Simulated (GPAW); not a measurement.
TaRu:

```
Ta Ru
1.0
     3.18700    0.00000    0.00000
     0.00000    3.18700    0.00000
     0.00000    0.00000    3.18700
Ta Ru
1 1
Direct
  0.50000 0.50000 0.50000
  0.00000 0.00000 0.00000
```

- Program: GPAW 26.7.0
- Task: relaxation of cell and atoms
- Functional: r2SCAN
- Potentials or basis: GPAW PAW data sets (gpaw-data 1.2.1)
- Cutoff: 600 eV
- Basis: pw
- k mesh: 7 × 7 × 7
- Occupations: fermi-dirac, width 0.05 eV
- Spin: no spin polarisation

At the start: pressure -6.7 GPa; volume 16.19 Å³/atom.

Problem. Where does the relaxation end?

Solution. Over 3 steps the energy falls by 8.7 meV/atom and the volume is 15.76 Å³/atom (-2.6 %); space group Pm-3m (No. 221, to 0.05 Å).

The path:
| step | energy change (eV) | largest force (eV/Å) | pressure (GPa) | volume (Å³) |
| --- | --- | --- | --- | --- |
| 1 | 0.0000 | 0.0000 | -6.66 | 32.37 |
| 2 | -0.0138 | 0.0000 | -3.11 | 31.91 |
| 3 | -0.0174 | 0.0000 | 0.10 | 31.52 |

Final structure:
```yaml
crystal:
  lattice:
    - [3.15874, 0.00000, 0.00000]
    - [0.00000, 3.15874, 0.00000]
    - [0.00000, 0.00000, 3.15874]
  atoms:
    - { symbol: Ta, position: [0.50000, 0.50000, 0.50000] }
    - { symbol: Ru, position: [0.00000, 0.00000, 0.00000] }
```

Caveat: the real-space grid changes only in steps as the cell moves; the PAW data sets were made with another functional, which shifts forces and pressure a little.

The r2SCAN cell relaxation behind this (2 atoms in its input) took 2 min of wall time on one thread of Arm Neoverse V1. The host was shared with other jobs.
